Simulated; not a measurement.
# How far is PAW off for ScS?

```xyz
2
Lattice="0.0000 2.5830 2.5572 2.5830 0.0000 2.5572 2.5830 2.5830 0.0000" Properties=species:S:1:pos:R:3 pbc="T T T"
Sc    2.5830    2.5830    2.5572
S     0.0000    0.0000    0.0000
```

Atom numbers follow the list: Sc1, S2.

The geometry is COD entry 1539525, unchecked; take it as a test cell. The listed cell was then made from it by scaling, straining or moving an atom.

Spin polarisation is left out, and whether a magnetic state lies lower isn't shown here.

Levels of theory: DFT, LDA, PAW with the program's default frozen-core files, scalar-relativistic; DFT, LDA, all-electron PAW with datasets made for the crystal, scalar-relativistic; DFT, LDA, all-electron LAPW, scalar-relativistic.

For PAW: a Γ-centred 10×10×10 k mesh, Fermi–Dirac smearing of 0.02 eV, cutoff 420 eV, no spin polarisation; the PAW files were made with PBE, and the program remakes their frozen cores for this functional. The crystal-made all-electron datasets (AE datasets) take a cutoff of 260 eV at this cell. LAPW targets a basis error of 0.25 meV/atom. The runs share mesh, smearing and spin set-up. Plane-wave (PAW) pressures include the program's estimate of the Pulay term.

Stress and pressure are positive in compression.

In a metal, gradients converge slowly with the k mesh: the values move by tens of per cent from one mesh to another, at times in sign, so only the comparison on one mesh counts.

| quantity | PAW | AE datasets | LAPW |
| --- | --- | --- | --- |
| pressure (GPa) | -3.30 | -3.28 | -3.28 |
| stress xx (GPa) | -4.08 | -4.06 | -4.06 |
| stress zz (GPa) | -1.73 | -1.71 | -1.71 |
| field gradient Vzz at Sc1 (10²¹ V/m²) | -0.51 | -0.53 | – |

PAW's pressure differs from the LAPW value by -0.02 GPa.

Run times: 3 timed runs behind this (inputs of 2 atoms) took 3.9 to 20 s of wall time each, on one thread of Arm Neoverse V2. Launch command: `dft run input.yaml --threads 1 --pin off --max-ram 3072MiB --backend cpu --events-out ev --progress --plain --runs-dir out`. The hosts were shared with other jobs. The program was a development build.
